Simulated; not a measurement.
**Sensitivity of the gradients in PdSe2O5 to the input**

This input was run with an electronic-structure code:

```yaml
crystal:
  lattice:
    - [6.1374140157, -2.84369501, 0.0]
    - [6.1374140157, 2.84369501, 0.0]
    - [-2.0764680507, 0.0, 6.8383858123]
  atoms:
    - { symbol: Pd, position: [0.0, 0.0, 0.0] }
    - { symbol: Pd, position: [0.0, 0.0, 0.5] }
    - { symbol: Se, position: [0.26682895, 0.45728138, 0.18314977] }
    - { symbol: Se, position: [0.54271862, 0.73317105, 0.31685023] }
    - { symbol: Se, position: [0.45728138, 0.26682895, 0.68314977] }
    - { symbol: Se, position: [0.73317105, 0.54271862, 0.81685023] }
    - { symbol: O, position: [0.64540156, 0.09912543, 0.87650758] }
    - { symbol: O, position: [0.90087457, 0.35459844, 0.62349242] }
    - { symbol: O, position: [0.35459844, 0.90087457, 0.12349242] }
    - { symbol: O, position: [0.09912543, 0.64540156, 0.37650758] }
    - { symbol: O, position: [0.45621999, 0.54378001, 0.75] }
    - { symbol: O, position: [0.54378001, 0.45621999, 0.25] }
    - { symbol: O, position: [0.10055812, 0.64426596, 0.99727761] }
    - { symbol: O, position: [0.35573404, 0.89944188, 0.50272239] }
    - { symbol: O, position: [0.89944188, 0.35573404, 0.00272239] }
    - { symbol: O, position: [0.64426596, 0.10055812, 0.49727761] }
kpoints:
  mp_grid: { grid: [4, 4, 3] }
scf:
  occupations: { method: tetrahedron }
  eigensolver: { kind: davidson }
hamiltonian:
  xc: pbe
  pseudopotentials: { kind: paw }
output:
  forces: true
  stress: true
  populations: true
  efg:
    quadrupole_moments_barn: { Pd: 0.66, O: -0.02558 }
    contact_densities: true
total_charge: -1
basis:
  precision: f64
```

It converged. Of its output the block on the nuclei alone is shown, without the SCF iterations, energies, forces and stress (one atom of each set):

```
--- PAW observables at the nuclei: V_zz in 10²¹ V/m², potentials from the cell's mean, atoms counted from 1 ---
  atom   1  Pd V_zz =   -11.830346   η = 0.0733   by run symmetry: allowed   C_q = -188.7973 MHz
            electrostatic potential = -7242.959500 V   contact ρ = 865626.995867 e/Å³
  atom   3  Se V_zz =   -35.082222   η = 0.4893   by run symmetry: allowed
            electrostatic potential = -4705.650397 V   contact ρ = 262910.013914 e/Å³
  atom   7  O  V_zz =   +13.515307   η = 0.4559   by run symmetry: allowed   C_q = -8.3595 MHz
            electrostatic potential = -621.429844 V   contact ρ = 2159.988126 e/Å³
  atom  11  O  V_zz =   +16.014790   η = 0.6616   by run symmetry: allowed   C_q = -9.9055 MHz
            electrostatic potential = -620.947649 V   contact ρ = 2160.828651 e/Å³
  atom  13  O  V_zz =   +13.490598   η = 0.4950   by run symmetry: allowed   C_q = -8.3442 MHz
            electrostatic potential = -621.415105 V   contact ρ = 2159.925232 e/Å³
```

(1) Can these gradients be trusted, and how do they compare with a run on standard settings?

## Answers

(1) Only as results of these settings. Against the standard input the change is `total_charge`: not typed → -1; `scf.eigensolver.kind`: not typed → davidson; `basis.precision`: not typed → f64; `scf.occupations.width`: 0.02 → not typed; `scf.occupations.method`: fermi_dirac → tetrahedron. A site carries the number of its first atom; V_zz in 10²¹ V/m².

| site | V_zz standard | η standard | V_zz here | η here |
| --- | --- | --- | --- | --- |
| Pd | -23.8 | 0.03 | -11.83 | 0.07 |
| Se | -36.4 | 0.32 | -35.1 | 0.49 |
| O7 | 13.35 | 0.58 | 13.52 | 0.46 |
| O11 | 16.44 | 0.66 | 16.01 | 0.66 |
| O13 | 13.28 | 0.62 | 13.49 | 0.50 |

The largest change of V_zz is on Pd, from -23.8 to -11.83. In per cent, |V_zz| changes by -50 on Pd, -4 on Se, -3 to +2 on O (all sites that start above 2). Where |V_zz| stays above 0.1, η moves most on Se, from 0.32 to 0.49. The changed cell holds a charge of -1 on a uniform background, so it isn't the neutral crystal. It has an odd number of electrons and no spin polarisation, so the extra carrier is shared by both spins and spread out, where a real one carries spin and can localise. At these positions the changed run has forces up to 1.0 eV/Å, so its atoms aren't at their own equilibrium. The gap no longer holds the Fermi energy in the changed run, so its gradients also hang on the k-mesh and the smearing. SCF iterations: 9 and 11. New warnings: band table not solved further, tetrahedron derivatives may miss energy slope.

On the reference run: At this cell the principal stresses reach 5 GPa in size with PBE, which can matter for small gradients. The largest force is 0.4 eV/Å, so the atoms aren't at the calculated equilibrium and relaxing them would move these values. Without spin–orbit coupling (the program notes it for Pd) the gradients can shift by some per cent, and by up to a factor of two, as the program warns. With these PAW files V_zz is typically within 2 to 3 % of all-electron values, but misses above 10 % occur on Pd.

Cost: of two timed runs behind this (inputs of 16 atoms), the shorter took 40 s of wall time and the longer 63 s, on one thread of Arm Neoverse V1. Launch command: `dft run input.yaml --threads 1 --pin off --max-ram 2560MiB --backend cpu --events-out ev --progress --plain --runs-dir out`. The hosts were shared, and the program was a development build.
